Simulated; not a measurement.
CSO under changes of volume

One of the cells (26.051 Å³/atom); the others are scaled copies at fixed shape and fractional positions:

```
CELL_PARAMETERS angstrom
2.60072 -3.62786 0.00000
2.60072 3.62786 0.00000
-0.93099 0.00000 4.14162
ATOMIC_POSITIONS crystal
S 0.31168 0.31168 0.99850
O 0.78374 0.78374 0.43643
C 0.58039 0.58039 0.24835
```

The cell comes from a database or a generator and needn't be the stable form of this composition.

- Program: an electronic-structure code
- Functional: PBE
- Potentials or basis: built-in PAW
- Cutoff: 420 eV (not typed: the program's choice for these potentials)
- k mesh: 7 × 7 × 7
- Occupations: fermi-dirac, width 0.05 eV
- Spin: no spin polarisation

```csv
volume (Å³/atom),energy over the lowest point (meV/atom),pressure (GPa),gap on the mesh (eV),largest force (eV/Å)
24.488,?,?,?,?
25.009,9.13,2.8,5.02,1.445
25.530,2.36,1.4,4.97,0.844
26.051,0.00,0.1,4.92,0.988
26.572,1.71,-1.1,4.87,1.430
27.093,7.05,-2.2,4.82,2.109
27.614,15.73,-3.1,4.77,2.745
```

What does the run at 24.488 Å³/atom give?

Energy over the lowest point 20.82 meV/atom; pressure 4.4 GPa; gap on the mesh 5.06 eV; largest force 2.091 eV/Å.

Worked out: A Birch-Murnaghan fit of order 3 (a polynomial in V^(-2/3)) to the other rows has its minimum at 26.08 Å³/atom with B0 = V·E''(V) = 62 GPa and B' = 3.8 at fixed shape and positions, which overstates the stiffness. It gives 20.80 meV/atom at 24.488 Å³/atom, against the run's 20.82, and -dE/dV = 4.4 GPa, against 4.4. A straight line through the other rows of the gap, of slope -2.52 eV per unit of ln V, extrapolates to 5.07 eV, against the run's 5.06.

Energies are extrapolated to zero smearing.

Caveats: odd divisions of the mesh miss points on the zone boundary, where band edges often lie, so the gap on the mesh can be too wide; forces of over 1 eV/Å show positions far from the minimum, so gaps and moduli don't describe the material at rest (some runs).

A mesh can miss the band edges.

Timing: 7 timed runs behind this (PBE single point; inputs of 3 atoms) needed 2.6 to 4.1 s of wall time each (median 3.3 s), on 2 threads of Intel Xeon 6975P-C (Granite Rapids). Launch command: `dft run input.yaml --threads 2 --pin off --max-ram 5120MiB --backend cpu --events-out ev --progress --plain --runs-dir out`. The hosts were shared with other jobs. The program was a development build.
